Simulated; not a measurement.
Crystal: GeSe.

```
Se Ge
1.0
    10.79000    0.00000    0.00000
     0.00000    3.82000    0.00000
     0.00000    0.00000    4.38000
Se Ge
4 4
Direct
  0.14800 0.25000 0.50300
  0.64800 0.25000 0.99700
  0.35200 0.75000 0.00300
  0.85200 0.75000 0.49700
  0.87900 0.25000 0.10600
  0.37900 0.25000 0.39400
  0.62100 0.75000 0.60600
  0.12100 0.75000 0.89400
```

```yaml
Program: an electronic-structure code
Task: relaxation of cell and atoms
Functional: RPBE
Dispersion: D3(BJ)
Potentials_or_basis: built-in PAW
Cutoff: "420 eV (not typed: the program's choice for these potentials)"
k_mesh: 3 × 7 × 6
Occupations: fermi-dirac, width 0.05 eV
Spin: no spin polarisation
```

At the start: volume 22.57 Å³/atom.

Task: Where does the relaxation end?

Result: It ends after 12 steps and the volume is 22.85 Å³/atom (+1.2 %); space group Pnma (No. 62, to 0.05 Å).

The path:
```csv
step,energy change (eV),largest force (eV/Å),volume (Å³)
1,0.0000,0.1820,180.53
2,-0.0173,0.2336,184.63
3,-0.0345,0.1718,183.12
4,-0.0424,0.1524,183.06
5,-0.0576,0.0843,182.63
6,-0.0600,0.0701,182.71
7,-0.0623,0.0190,182.66
8,-0.0629,0.0084,182.93
9,-0.0632,0.0076,182.58
10,-0.0632,0.0073,182.82
11,-0.0633,0.0018,182.77
12,-0.0635,0.0018,182.77
```

Final structure:
```
Se Ge
1.0
    10.73744    0.00000    0.00000
     0.00000    3.86885    0.00000
     0.00000    0.00000    4.39975
Se Ge
4 4
Cartesian
  1.4945 0.9672 2.2173
  6.8633 0.9672 4.3823
  3.8742 2.9016 0.0174
  9.2429 2.9016 2.1824
  9.3670 0.9672 0.4145
  3.9983 0.9672 1.7854
  6.7391 2.9016 2.6144
  1.3704 2.9016 3.9853
```

Caveat: the plane-wave basis is chosen anew once the cell has moved, so the energies of steps on either side of that aren't comparable; the PAW data sets come from PBE, with cores solved anew for the run's functional, which leaves a small shift of forces and pressure.

Time and hardware: the RPBE+D3(BJ) cell relaxation behind this (8 atoms in its input) took 96 s of wall time on 4 threads of Intel Xeon at 2.7 GHz, with a peak memory of 0.85 GiB. Command: `dft run input.yaml --threads 4 --pin off --max-ram 11264MiB --backend cpu --events-out ev --progress --plain --runs-dir out`. The host was shared with other jobs. The program was a development build.
